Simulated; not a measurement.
Density of states of a Al$_{4}$C$_{3}$ cell (a random packing of atoms, relaxed), per eV and atom, broadened by Gaussian smearing of width 0.1 eV and averaged over bins of 0.4 eV, from 8 eV under the Fermi level at most up to where the solved bands end.

All numbers below come from DFT r2SCAN, scalar-relativistic, plane waves, PAW.

Settings: cutoff 500 eV, Γ-centred mesh 6×6×6 on the computed 14-atom cell, Gaussian smearing of 0.10 eV; no spin polarisation.

```
CELL_PARAMETERS angstrom
5.19562 -0.82652 -0.17862
-0.80807 5.89334 -0.31676
-0.22767 -0.34041 6.01052
ATOMIC_POSITIONS crystal
Al 0.72379 0.04377 0.34630
Al 0.83448 0.11934 0.79965
Al 0.71598 0.64440 0.55301
Al 0.89542 0.43207 0.16634
Al 0.23846 0.36288 0.58280
Al 0.42432 0.59708 0.09715
Al 0.31809 0.90105 0.60562
Al 0.41590 0.14625 0.03080
C 0.80580 0.73776 0.24322
C 0.02716 0.68160 0.76922
C 0.31542 0.88752 0.26048
C 0.07643 0.47586 0.87015
C 0.04207 0.90847 0.91990
C 0.05445 0.86251 0.15868
```

```
E − E_F (eV) total C 2p Al 3p Al 3s C 2s
       -7.85  0.255  0.141  0.062  0.037  0.014
       -7.45  0.269  0.149  0.066  0.037  0.017
       -7.05  0.229  0.121  0.062  0.030  0.015
       -6.65  0.275  0.131  0.084  0.042  0.018
       -6.25  0.246  0.117  0.073  0.043  0.012
       -5.85  0.236  0.113  0.071  0.040  0.010
       -5.45  0.341  0.167  0.102  0.053  0.016
       -5.05  0.339  0.170  0.103  0.048  0.015
       -4.65  0.256  0.127  0.082  0.033  0.011
       -4.25  0.380  0.188  0.130  0.043  0.015
       -3.85  0.325  0.157  0.113  0.038  0.014
       -3.45  0.326  0.159  0.114  0.038  0.011
       -3.05  0.340  0.162  0.129  0.035  0.009
       -2.65  0.312  0.139  0.130  0.030  0.009
       -2.25  0.291  0.132  0.116  0.028  0.010
       -1.85  0.237  0.104  0.095  0.025  0.008
       -1.45  0.293  0.107  0.136  0.032  0.011
       -1.05  0.227  0.068  0.110  0.033  0.009
       -0.65  0.227  0.065  0.108  0.037  0.009
       -0.25  0.256  0.078  0.122  0.037  0.010
        0.15  0.206  0.062  0.098  0.027  0.009
        0.55  0.323  0.103  0.142  0.046  0.015
        0.95  0.235  0.072  0.102  0.034  0.011
        1.35  0.274  0.075  0.124  0.039  0.015
        1.75  0.220  0.052  0.105  0.032  0.012
        2.15  0.282  0.052  0.136  0.049  0.017
        2.55  0.304  0.050  0.144  0.062  0.017
```

The columns after the total are the largest Löwdin projections on the valence shells of the potentials, so they needn't add up, and the weight of a shell that a potential lacks goes to other orbitals. The cell has no gap on the mesh.

The relaxation stopped before its thresholds.

Cost: 2 runs of about 15 core-minutes in all (earlier runs that led there not counted), on Arm Neoverse V2 (shared hosts).